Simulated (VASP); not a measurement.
# ZrAs2 (Pnma) in VASP: a series of runs

One crystal, ZrAs2, is run at these levels: LDA; tasks: core levels.

All numbers are computed with VASP 6.6.1; they aren't measurements. Logs are shortened: lines on timing, memory, paths and dates and some standing lists are left out, and cuts for length are marked.

## (1) The crystal as given

Symmetry: Pnma, No. 62, orthorhombic system. Conventional cell: a = 6.801 Å, b = 3.689 Å, c = 9.027 Å, α = 90.00°, β = 90.00°, γ = 90.00°. Around Zr (site symmetry m) lie 9 As at 2.78 to 2.94 Å. As (site symmetry m) is surrounded by 5 Zr at 2.78 to 2.94 Å and 2 As at 2.90 Å. As (site symmetry m) is surrounded by 4 As at 2.59 to 2.90 Å and 4 Zr at 2.78 to 2.90 Å.

## (2) Core levels, LDA

Contents of INCAR:

```
SYSTEM = ZrAs2
ALGO = Fast ; EDIFF = 1E-6
ENCUT = 520 ; GGA = CA
ICORELEVEL = 1 ; ISIF = 2
ISMEAR = 1 ; KPAR = 4
LASPH = .TRUE. ; LCHARG = .FALSE.
LREAL = .FALSE. ; LWAVE = .FALSE.
NELM = 80 ; PREC = Accurate
SIGMA = 0.1
```

Contents of KPOINTS:

```
k-points
0
G
  5 5 4
  0 0 0
```

Contents of POSCAR:

```
ZrAs2
1.0
    6.8010000000      3.6890000000      0.0000000000
   -6.8010000000      3.6890000000      0.0000000000
    0.0000000000      0.0000000000      9.0270000000
Zr As
8 16
Direct
    0.7625000000      0.9875000000      0.8410000000
    0.2625000000      0.4875000000      0.8410000000
    0.2375000000      0.0125000000      0.1590000000
    0.7375000000      0.5125000000      0.1590000000
    0.4875000000      0.7625000000      0.3410000000
    0.9875000000      0.2625000000      0.3410000000
    0.5125000000      0.2375000000      0.6590000000
    0.0125000000      0.7375000000      0.6590000000
    0.8345000000      0.9155000000      0.1480000000
    0.3345000000      0.4155000000      0.1480000000
    0.1655000000      0.0845000000      0.8520000000
    0.6655000000      0.5845000000      0.8520000000
    0.4155000000      0.8345000000      0.6480000000
    0.9155000000      0.3345000000      0.6480000000
    0.5845000000      0.1655000000      0.3520000000
    0.0845000000      0.6655000000      0.3520000000
    0.8140000000      0.9360000000      0.5410000000
    0.3140000000      0.4360000000      0.5410000000
    0.1860000000      0.0640000000      0.4590000000
    0.6860000000      0.5640000000      0.4590000000
    0.4360000000      0.8140000000      0.0410000000
    0.9360000000      0.3140000000      0.0410000000
    0.5640000000      0.1860000000      0.9590000000
    0.0640000000      0.6860000000      0.9590000000
```

Potentials or basis: VASP PAW LDA potentials, release 64 (Zr_sv, As).

Command:

```
cat potpaw_LDA.64/Zr_sv/POTCAR potpaw_LDA.64/As/POTCAR > POTCAR
mpirun -np 4 vasp_std > vasp.out
```

OUTCAR:

```text
SYSTEM = ZrAs2
   EDIFF = 1E-6
   ENCUT = 520
   GGA = CA
   ISIF = 2
   ISMEAR = 1
   LASPH = .TRUE.
   LREAL = .FALSE.
   NELM = 80
   PREC = Accurate

 ion  position               nearest neighbor table
   1  0.763  0.987  0.841-  11 2.78  12 2.78  21 2.78  22 2.78  17 2.80  14 2.86  13 2.86  23 2.90
                             9 2.94   2 3.69   2 3.69   7 3.78   8 3.78
   2  0.263  0.487  0.841-  11 2.78  12 2.78  21 2.78  22 2.78  18 2.80  14 2.86  13 2.86  24 2.90
                            10 2.94   1 3.69   1 3.69   7 3.78   8 3.78
   3  0.237  0.013  0.159-   9 2.78  10 2.78  23 2.78  24 2.78  19 2.80  16 2.86  15 2.86  21 2.90
                            11 2.94   4 3.69   4 3.69   5 3.78   6 3.78
   4  0.737  0.513  0.159-   9 2.78  10 2.78  23 2.78  24 2.78  20 2.80  16 2.86  15 2.86  22 2.90
                            12 2.94   3 3.69   3 3.69   5 3.78   6 3.78
   5  0.487  0.763  0.341-  15 2.78  16 2.78  17 2.78  18 2.78  21 2.80  10 2.86   9 2.86  20 2.90
                            13 2.94   6 3.69   6 3.69   4 3.78   3 3.78
   6  0.987  0.263  0.341-  15 2.78  16 2.78  17 2.78  18 2.78  22 2.80  10 2.86   9 2.86  19 2.90
                            14 2.94   5 3.69   5 3.69   4 3.78   3 3.78
   7  0.513  0.237  0.659-  13 2.78  14 2.78  19 2.78  20 2.78  23 2.80  12 2.86  11 2.86  18 2.90
                            15 2.94   8 3.69   8 3.69   2 3.78   1 3.78
   8  0.013  0.737  0.659-  13 2.78  14 2.78  19 2.78  20 2.78  24 2.80  12 2.86  11 2.86  17 2.90
                            16 2.94   7 3.69   7 3.69   2 3.78   1 3.78
   9  0.834  0.916  0.148-   3 2.78   4 2.78   5 2.86   6 2.86  21 2.90  22 2.90   1 2.94
[... 19 lines left out ...]
  23  0.564  0.186  0.959-  21 2.59  22 2.59   3 2.78   4 2.78   7 2.80  11 2.90  12 2.90   1 2.90

  24  0.064  0.686  0.959-  21 2.59  22 2.59   3 2.78   4 2.78   8 2.80  11 2.90  12 2.90   2 2.90

  LATTYP: Found a base centered orthorhombic cell.
 ALAT       =     7.3780000000
 B/A-ratio  =     1.8435890485
 C/A-ratio  =     1.2235023041

  Lattice vectors:

 A1 = (   6.8010000000,   3.6890000000,   0.0000000000)
 A2 = (  -6.8010000000,   3.6890000000,   0.0000000000)
 A3 = (   0.0000000000,   0.0000000000,   9.0270000000)

Analysis of symmetry for initial positions (statically):
=====================================================================
 Subroutine PRICEL returns following result:

  LATTYP: Found a simple orthorhombic cell.
 ALAT       =     3.6890000000
 B/A-ratio  =     1.8435890485
 C/A-ratio  =     2.4470046083

  Lattice vectors:

 A1 = (   0.0000000000,   3.6890000000,   0.0000000000)
 A2 = (  -6.8010000000,   0.0000000000,   0.0000000000)
 A3 = (   0.0000000000,   0.0000000000,   9.0270000000)

[... 204 lines left out ...]
  free energy    TOTEN  =      -183.05689374 eV

  energy without entropy =     -183.05951244  energy(sigma->0) =     -183.05776664

 the core state eigenenergies are
   1-  1s -17714.2804  2s  -2445.7985  2p  -2183.4639  3s   -388.8923  3p   -303.0863
       3d   -161.2995
   2-  1s -17714.2804  2s  -2445.7985  2p  -2183.4639  3s   -388.8923  3p   -303.0863
       3d   -161.2995
   3-  1s -17714.2804  2s  -2445.7985  2p  -2183.4639  3s   -388.8923  3p   -303.0863
       3d   -161.2995
   4-  1s -17714.2804  2s  -2445.7985  2p  -2183.4639  3s   -388.8923  3p   -303.0863
       3d   -161.2995
   5-  1s -17714.2804  2s  -2445.7985  2p  -2183.4639  3s   -388.8923  3p   -303.0863
       3d   -161.2995
   6-  1s -17714.2804  2s  -2445.7985  2p  -2183.4639  3s   -388.8923  3p   -303.0863
       3d   -161.2995
   7-  1s -17714.2804  2s  -2445.7985  2p  -2183.4639  3s   -388.8923  3p   -303.0863
       3d   -161.2995
   8-  1s -17714.2804  2s  -2445.7985  2p  -2183.4639  3s   -388.8923  3p   -303.0863
       3d   -161.2995
   9-  1s -11644.7678  2s  -1466.2564  2p  -1286.5328  3s   -174.9647  3p   -119.1935
[... 17 lines left out ...]
  18-  1s -11645.3925  2s  -1466.8725  2p  -1287.1498  3s   -175.6332  3p   -119.8642
       3d    -27.6126
  19-  1s -11645.3925  2s  -1466.8725  2p  -1287.1498  3s   -175.6332  3p   -119.8642
       3d    -27.6126
  20-  1s -11645.3925  2s  -1466.8725  2p  -1287.1498  3s   -175.6332  3p   -119.8642
       3d    -27.6126
  21-  1s -11645.3925  2s  -1466.8725  2p  -1287.1498  3s   -175.6332  3p   -119.8642
       3d    -27.6126
  22-  1s -11645.3925  2s  -1466.8725  2p  -1287.1498  3s   -175.6332  3p   -119.8642
       3d    -27.6126
  23-  1s -11645.3925  2s  -1466.8725  2p  -1287.1498  3s   -175.6332  3p   -119.8642
       3d    -27.6126
  24-  1s -11645.3925  2s  -1466.8725  2p  -1287.1498  3s   -175.6332  3p   -119.8642
       3d    -27.6126

 E-fermi :   8.3650     XC(G=0): -11.3174

 val. band max:        8.3588170169   @ k =   0.2000   0.2000   0.2500
 cond. band min:       8.3675650471   @ k =  -0.4000   0.4000   0.0000
 fundamental gap:      0.0087480302
 Fermi energy:         8.3650250770

 k-point     1 :       0.0000    0.0000    0.0000
  band No.  band energies     occupation
      1     -40.7205      2.00000
      2     -40.7193      2.00000
      3     -40.7133      2.00000
      4     -40.7131      2.00000
      5     -40.7075      2.00000
      6     -40.7075      2.00000
[... 2461 lines left out ...]
     99       9.8543     -0.00000
    100       9.8544     -0.00000

 [... further k-points ...]

 [bands above 100 left out]

------------------------ aborting loop because EDIFF is reached ----------------------------------------

  FORCE on cell =-STRESS in cart. coord.  units (eV):
  Direction    XX          YY          ZZ          XY          YZ          ZX
  --------------------------------------------------------------------------------------
  -------------------------------------------------------------------------------------
  Total      -10.8251472    -10.1344474    -10.1914940      0.0000000      0.0000000      0.0000000
  in kB      -38.2903665    -35.8472452    -36.0490287      0.0000000      0.0000000      0.0000000
  external PRESSURE =     -36.7288802 kB  Pullay stress =       0.0000000 kB

 VOLUME and BASIS-vectors are now :
 -----------------------------------------------------------------------------
  energy-cutoff  :      520.00
  volume of cell :      452.95
      direct lattice vectors                 reciprocal lattice vectors
     6.801000000  3.689000000  0.000000000     0.073518600  0.135538086  0.000000000
    -6.801000000  3.689000000  0.000000000    -0.073518600  0.135538086  0.000000000
     0.000000000  0.000000000  9.027000000     0.000000000  0.000000000  0.110778775

 POSITION                                       TOTAL-FORCE (eV/Angst)
 -----------------------------------------------------------------------------------
     -1.53022      6.45575      7.59171        -0.172593      0.000000     -0.360886
     -1.53022      2.76675      7.59171        -0.172593      0.000000     -0.360886
      1.53022      0.92225      1.43529         0.172593      0.000000      0.360886
      1.53022      4.61125      1.43529         0.172593      0.000000      0.360886
     -1.87028      4.61125      3.07821         0.172593      0.000000     -0.360886
      4.93072      4.61125      3.07821         0.172593      0.000000     -0.360886
[... 16 lines left out ...]
      2.57078      2.76675      8.65689         0.137403      0.000000     -0.274974
     -4.23022      2.76675      8.65689         0.137403      0.000000     -0.274974
 -----------------------------------------------------------------------------------
    total drift:                               -0.000000      0.000000     -0.000000

  FREE ENERGIE OF THE ION-ELECTRON SYSTEM (eV)
  ---------------------------------------------------
  free  energy   TOTEN  =      -183.0568937421 eV

  energy  without entropy=     -183.0595124355  energy(sigma->0) =     -183.05776664
```

OSZICAR:

```text
N       E                     dE             d eps       ncg     rms          rms(c)
DAV:   1     0.147551685415E+04    0.14755E+04   -0.83921E+04  5678   0.157E+03
DAV:   2    -0.318872678790E+02   -0.15074E+04   -0.14625E+04  6526   0.407E+02
DAV:   3    -0.177854034577E+03   -0.14597E+03   -0.14305E+03  7795   0.103E+02
[... 17 lines left out ...]
RMM:  21    -0.183056919983E+03    0.55499E-04   -0.13439E-04 10138   0.259E-02    0.514E-02
RMM:  22    -0.183056893135E+03    0.26848E-04   -0.14923E-04  9956   0.247E-02    0.165E-02
RMM:  23    -0.183056893052E+03    0.82973E-07   -0.34874E-05  9414   0.125E-02    0.807E-03
RMM:  24    -0.183056893308E+03   -0.25587E-06   -0.15073E-05  8409   0.796E-03    0.149E-03
RMM:  25    -0.183056893742E+03   -0.43434E-06   -0.47963E-06  5382   0.498E-03
   1 F= -.18305689E+03 E0= -.18305777E+03  d E =0.261869E-02
```

Wall time 13 min (4 MPI ranks of Intel Xeon 6975P-C (Granite Rapids), shared host); peak memory 1 GiB.

What came out:

| Property | Result |
| --- | --- |
| Free energy | -183.0569 eV |
| Pressure | -3.7 GPa |
| Largest force | 0.400 eV/Å |
| Band gap on the k mesh | none (metal or under the smearing width) |

Forces on the atoms (eV/Å):
```
Zr  -0.173  0.000 -0.361
Zr  -0.173  0.000 -0.361
Zr   0.173  0.000  0.361
Zr   0.173  0.000  0.361
Zr   0.173  0.000 -0.361
Zr   0.173  0.000 -0.361
Zr  -0.173  0.000  0.361
Zr  -0.173  0.000  0.361
As  -0.154  0.000  0.083
As  -0.154  0.000  0.083
As   0.154  0.000 -0.083
As   0.154  0.000 -0.083
As   0.154  0.000  0.083
As   0.154  0.000  0.083
As  -0.154  0.000 -0.083
As  -0.154  0.000 -0.083
As   0.137  0.000  0.275
As   0.137  0.000  0.275
As  -0.137  0.000 -0.275
As  -0.137  0.000 -0.275
As  -0.137  0.000  0.275
As  -0.137  0.000  0.275
As   0.137  0.000 -0.275
As   0.137  0.000 -0.275
```

Core levels (eV, on the scale of the bands):
| atom | levels |
| --- | --- |
| 1 Zr | 1s -17714.3, 2s -2445.8, 2p -2183.5, 3s -388.9, 3p -303.1, 3d -161.3 |
| 2 Zr | 1s -17714.3, 2s -2445.8, 2p -2183.5, 3s -388.9, 3p -303.1, 3d -161.3 |
| 3 Zr | 1s -17714.3, 2s -2445.8, 2p -2183.5, 3s -388.9, 3p -303.1, 3d -161.3 |
| 4 Zr | 1s -17714.3, 2s -2445.8, 2p -2183.5, 3s -388.9, 3p -303.1, 3d -161.3 |
| 5 Zr | 1s -17714.3, 2s -2445.8, 2p -2183.5, 3s -388.9, 3p -303.1, 3d -161.3 |
| 6 Zr | 1s -17714.3, 2s -2445.8, 2p -2183.5, 3s -388.9, 3p -303.1, 3d -161.3 |

(Part 1 of 2 ends here.)
